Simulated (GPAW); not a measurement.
MoS2:

```xyz
3
Lattice="3.2275 0.0000 0.0000 -1.6137 2.7951 0.0000 0.0000 0.0000 6.3125" Properties=species:S:1:pos:R:3 pbc="T T T"
Mo    0.0000    0.0000    3.1562
S     1.6137    0.9317    4.7008
S     0.0000    1.8634    1.6117
```

Measurements of this composition are mostly on another form, of space group No. 194.

```yaml
Program: GPAW 26.7.0
Task: relaxation of cell and atoms
Functional: PBEsol
Potentials_or_basis: PAW data sets generated in the run's folder for this functional
Cutoff: 600 eV
Basis: pw
k_mesh: 7 × 7 × 3
Occupations: fermi-dirac, width 0.05 eV
Spin: no spin polarisation
```

At the start: pressure -3.3 GPa; volume 18.98 Å³/atom.

How do energy, volume and symmetry change on relaxing?

Over 14 steps the energy falls by 15.0 meV/atom and the volume is 17.39 Å³/atom (-8.4 %); space group P-3m1 (No. 164, to 0.05 Å).

Step by step:
```csv
step,energy change (eV),largest force (eV/Å),pressure (GPa),volume (Å³)
1,0.0000,0.0015,-3.31,56.94
2,-0.0072,0.0723,-2.61,56.63
3,-0.0267,0.3566,0.65,55.03
4,-0.0313,0.3208,0.86,54.70
5,-0.0390,0.0828,0.26,54.08
6,-0.0393,0.0295,-0.06,54.08
7,-0.0394,0.0122,-0.18,54.08
8,-0.0397,0.0184,-0.40,54.06
9,-0.0403,0.0600,-0.69,53.93
10,-0.0416,0.1131,-1.04,53.54
11,-0.0434,0.1423,-1.13,52.79
12,-0.0445,0.1009,-0.72,52.25
13,-0.0451,0.0227,-0.16,52.12
14,-0.0451,0.0004,0.00,52.16
```

Final structure:
```
CELL_PARAMETERS angstrom
3.15464 0.00000 0.00000
-1.57732 2.73200 0.00000
0.00000 0.00000 6.05188
ATOMIC_POSITIONS crystal
Mo 0.00000 0.00000 0.50000
S 0.66667 0.33333 0.76044
S 0.33333 0.66667 0.23956
```

Caveat: the real-space grid changes only in steps as the cell moves; this functional lacks dispersion, which binds the layers, so the pressure and a relaxed spacing across them are unreliable.

The PBEsol cell relaxation behind this (3 atoms in its input) took 4.5 min on one thread of Arm Neoverse V1. The host was shared with other jobs.
